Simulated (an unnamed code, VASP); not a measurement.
This is a calculation of TaS2 for VASP 6.6.1.

INCAR

```
PREC = Accurate
ENCUT = 520
EDIFF = 1E-7
ISMEAR = -1
SIGMA = 0.05
LREAL = False
LASPH = True
NELM = 60
ALGO = Normal
ISIF = 2
LWAVE = False
LCHARG = False
GGA = PE
NBANDS = 18
```

File KPOINTS:

```
Automatic mesh
0
Gamma
  9 9 9
```

POSCAR

```
TaS2
1.0
    1.6798650797      0.9698705560      6.3703248281
   -1.6798650797      0.9698705560      6.3703248281
    0.0000000000     -1.9397411120      6.3703248281
Ta S
1 2
Direct
    0.1667489900      0.1667489900      0.1667489900
    0.4184459300      0.4184459300      0.4184459300
    0.5818050800      0.5818050800      0.5818050800
```

Potentials or basis: VASP PAW PBE potentials, release 64 (Ta_pv, S).

Run with:

```sh
$ cat potpaw_PBE.64/Ta_pv/POTCAR potpaw_PBE.64/S/POTCAR > POTCAR
$ mpirun -np 1 vasp_std > vasp.out
```

Q: Set up the same calculation for the unnamed code. Potentials there: unnamed-code PAW.

A: As run (the cutoff follows the program's own potentials):

The input input.yaml:

```yaml
crystal:
  lattice:
    - [1.6798650797, 0.969870556, 6.3703248281]
    - [-1.6798650797, 0.969870556, 6.3703248281]
    - [0.0, -1.939741112, 6.3703248281]
  atoms:
    - { symbol: Ta, position: [0.16674899, 0.16674899, 0.16674899] }
    - { symbol: S, position: [0.41844593, 0.41844593, 0.41844593] }
    - { symbol: S, position: [0.58180508, 0.58180508, 0.58180508] }
hamiltonian:
  xc: pbe
  pseudopotentials: { kind: paw }
kpoints:
  mp_grid: { grid: [9, 9, 9] }
scf:
  occupations: { method: fermi_dirac, width: 0.05 }
output:
  forces: true
  stress: true
  eigenvalues: true
```

Potentials or basis: unnamed-code PAW.

Run with:

```console
$ dft run input.yaml --threads 2 --pin off --max-ram 5120MiB --backend cpu --events-out ev --progress --plain --runs-dir out
```

Both were run:

|  | VASP | unnamed code | unnamed code less VASP |
| --- | --- | --- | --- |
| gap on the k mesh at the Fermi level (eV) | none | none | - |
| pressure (GPa) | -1.1 | -1.0 | +0.03 |
| largest component of the traceless stress (GPa) | 1.06 | 1.05 | -0.010 |
| rms of the force components (eV/Å) | 0.052 | 0.053 | +0.0011 |

Atom by atom the forces differ by 0.001 eV/Å (rms over components). A gap of «none» marks a metal or a gap that the smearing closes. With one functional, cell and mesh, what is left measures potentials, basis and numerics. The two sets of potentials don't hold the same shells in valence.

Spin-orbit coupling is left out, which matters for the levels of Ta.

Cost of the runs:

- unnamed code: 2.1 s of wall time on 2 threads of an Intel Xeon 6975P-C (Granite Rapids), started by `dft run input.yaml --threads 2 --pin off --max-ram 5120MiB --backend cpu --events-out ev --progress --plain --runs-dir out`.

Each run was timed once on a shared host, so it is rough. A run may also have computed things that aren't shown. The unnamed code was a development build. These times show the scale of the cost.
